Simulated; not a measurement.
Single points with r2SCAN, PAW, spin-restricted, at the geometries given.

**Question.** Which of them gave these results: gap on the mesh 2.24 eV, pressure 10.4 GPa, largest force 1.19 eV/Å, largest positive Bader charge +0.98 e?
A.
GeBr2 (500 eV, 8×8×4 mesh on the cell that ran, as a rule the primitive one, fermi-dirac 0.1 eV)
Space group P-6m2 (No. 187). a = 3.834 Å, b = 3.834 Å, c = 6.211 Å, α = 90.00°, β = 90.00°, γ = 120.00°
```csv
atom,site,symmetry,x,y,z
Ge,1a,-6m2,0.0000,0.0000,0.0000
Br,2i,3m.,0.6667,0.3333,0.2500
```
B.
TaS2 (500 eV, 12×12×3 mesh on the cell that ran, as a rule the primitive one, fermi-dirac 0.0187 eV)
Space group P6_3/mmc (No. 194). a = 3.355 Å, b = 3.355 Å, c = 12.248 Å, α = 90.00°, β = 90.00°, γ = 120.00°
```json
{"atom": "Ta", "site": "2b", "symmetry": "-6m2", "x": "0.0000", "y": "0.0000", "z": "0.2500"}
{"atom": "S", "site": "4f", "symmetry": "3m.", "x": "0.3333", "y": "0.6667", "z": "0.1212"}
```
C.
LaZn (500 eV, 9×9×9 mesh on the cell that ran, as a rule the primitive one, fermi-dirac 0.1 eV)
```cif
data_structure
_symmetry_space_group_name_H-M 'Pm-3m'
_symmetry_Int_Tables_number 221
_cell_length_a 3.5810
_cell_length_b 3.5810
_cell_length_c 3.5810
_cell_angle_alpha 90.000
_cell_angle_beta 90.000
_cell_angle_gamma 90.000
_cell_volume 45.92
loop_
_atom_site_label
_atom_site_type_symbol
_atom_site_symmetry_multiplicity
_atom_site_Wyckoff_symbol
_atom_site_fract_x
_atom_site_fract_y
_atom_site_fract_z
_atom_site_occupancy
Zn1 Zn 1 a 0.00000 0.00000 0.00000 1
La1 La 1 b 0.50000 0.50000 0.50000 1
```

**Answer.** A. The others gave TaS2: no gap, -3.4 GPa; LaZn: no gap, 9.3 GPa.

Origins: TaS2, a database entry at a rescaled volume; LaZn, a known structure type with other elements, at an estimated volume; GeBr2, a known structure type with other elements, at an estimated volume. Caveats for one or more cells: many states at the Fermi level without spin polarisation, so a magnetic state may lie lower.

Time and hardware: 3 timed runs behind this (inputs of 2 to 6 atoms) needed 13 to 77 s of wall time each, on one thread (processor not recorded). The program was a development build.
